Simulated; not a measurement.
**Property card for Ti₂AlC**

These are results of DFT PBEsol, scalar-relativistic, plane waves, PAW, not measurements.

Cutoff 420 eV; k points 12×12×4 on the computed 8-atom cell (Γ-centred); Gaussian smearing, width 0.10 eV; no spin polarisation.

The structure is relaxed at this level of theory with its symmetry kept. Whether it is the stable form of this composition wasn't checked.

```cif
data_structure
_symmetry_space_group_name_H-M 'P6_3/mmc'
_symmetry_Int_Tables_number 194
_cell_length_a 3.0379
_cell_length_b 3.0379
_cell_length_c 13.6365
_cell_angle_alpha 90.000
_cell_angle_beta 90.000
_cell_angle_gamma 120.000
_cell_volume 108.99
loop_
_atom_site_label
_atom_site_type_symbol
_atom_site_symmetry_multiplicity
_atom_site_Wyckoff_symbol
_atom_site_fract_x
_atom_site_fract_y
_atom_site_fract_z
_atom_site_occupancy
Ti1 Ti 4 f 0.33333 0.66667 0.08328 1
Al1 Al 2 d 0.33333 0.66667 0.75000 1
C1 C 2 a 0.00000 0.00000 0.00000 1
```

Q: Formation energy from the elements' standard states (uncorrected)?

A: -0.760 eV/atom.

Q: Density of states at the Fermi level?

A: 2.53 states/eV per cell.

Q: Löwdin character within 0.5 eV of the Fermi level?

A: Ti 3d 81 %, Al 3p 10 %.

Q: Bulk modulus?

A: 145 GPa.

Q: Its pressure derivative?

A: 4.2.

Q: Bader charges (e)?

A: Ti (4 in the cell) 1.30, Al (2 in the cell) -0.67, C (2 in the cell) -1.93.

Cost: 12 of the runs behind this took 0.39 to 61 s of wall time each (median 36 s), on 2 to 4 threads of Arm Neoverse V2 or Intel Xeon 6975P-C (Granite Rapids), where recorded. Among them: PBEsol cell relaxation, 19 s on 2 threads; PBEsol single point, 61 s on 2 threads. The times give a sense of scale, and aren't a controlled comparison. Some hosts were shared, so the times are rough. The program was a development build.
